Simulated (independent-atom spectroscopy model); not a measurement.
## BaIF: electron backscattering and penetration

Material: BaIF, density 5.455 g/cm³ (from a cell in the Crystallography Open Database). Simulated by single-scattering Monte Carlo in a thick homogeneous target (6000 tracks per energy, so values carry statistical noise): Dirac partial-wave elastic cross sections of free atoms and continuous slowing down by the Joy-Luo formula, without straggling or secondary electrons. Tracks are followed down to 3 % of the beam energy or 100 eV, whichever is larger.

Input settings:

```yaml
task: "sem"
elements: ["Ba", "I", "F"]
counts: [1, 1, 1]
density: 5.455   # g/cm^3
beam_energy: [2, 15, 50]   # keV
tilt: 60   # deg
```

Beam tilt 60° from the normal.

| beam (keV) | backscatter coefficient | mean exit energy / beam energy | depth holding 99 % of tracks (nm) | median deposition depth (nm) | radius holding 90 % of exits (nm) |
| --- | --- | --- | --- | --- | --- |
| 2 | 0.54 | 0.73 | 51 | 11 | 30 |
| 15 | 0.57 | 0.81 | 1000 | 270 | 570 |
| 50 | 0.60 | 0.83 | 7200 | 1900 | 4000 |

Run: 2.0 s of CPU time on 1 thread of Intel(R) Xeon(R) Processor @ 2.60GHz (shared host), peak memory 0.87 GiB.
